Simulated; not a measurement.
## SF₆ on several surfaces: where does it stick?

Plane-wave DFT, PBE+D3(BJ), scalar-relativistic PAW potentials, cutoff 420 eV, no spin-orbit coupling; no spin polarisation. One SF₆ on the relaxed slab of each surface, relaxed from 2 starts; the lowest end is kept. E_ads counts from the clean slab and the free molecule, negative is bound, no zero-point or thermal terms.

| surface | area per molecule (Å²) | slab thickness (Å) |
| --- | --- | --- |
| W (Im-3m)(100), top plane W | 40 | 4.7 |
| TiO₂ (P4_2/mnm)(110), top plane O | 39 | 5.8 |
| MgO (Fm-3m)(100), top plane MgO | 35 | 6.3 |
| Si₃N₄ (P6_3/m)(100), top plane Si closed with F | 44 | 5.4 |

Problem. Order the surfaces by binding, and say what becomes of the molecule.

Solution.
| surface | E_ads (eV) | ends as | lowest atom over the slab (Å) |
| --- | --- | --- | --- |
| W (Im-3m)(100), top plane W | -6.42 | F + F + F + SF₃ | 1.56 |
| TiO₂ (P4_2/mnm)(110), top plane O | -0.38 | one piece | 1.48 |
| MgO (Fm-3m)(100), top plane MgO | -0.21 | one piece | 2.81 |
| Si₃N₄ (P6_3/m)(100), top plane Si closed with F | -0.09 | one piece | 2.76 |

Problem. What does that mean for selective growth or etching at 500 K?

Solution. Where it stays in one piece the residence time is τ = 10⁻¹³ s × exp(−E_ads/k_BT): TiO₂ (P4_2/mnm)(110), top plane O 10^-9 s, MgO (Fm-3m)(100), top plane MgO 10^-11 s, Si₃N₄ (P6_3/m)(100), top plane Si closed with F 10^-12 s. Where it came apart without a barrier in the relaxation, the energy is that of a reaction, and the way back is recombination. The spread of 6.33 eV between the strongest and the weakest surface is 147 k_BT, which favours W (Im-3m)(100), top plane W. Selectivity in a process also hangs on barriers, coverage, defects and the groups that really cover the surface; few starts were tried, so lower ends can exist.

Spin-orbit coupling, left out, matters for the members with heavy elements. Spin was left out for W (Im-3m)(100), top plane W, where a magnetic state may lie lower. Slabs are thin, meshes coarse (errors of a tenth or two of an eV), and their faces ideal or simply closed, not reconstructed as in a reactor.

Cost: about 260 core-minutes for the runs cited, on Intel Xeon 6975P-C (Granite Rapids), Intel Xeon Processor @ 2.70GHz, Arm Neoverse V2 and other processors (shared hosts).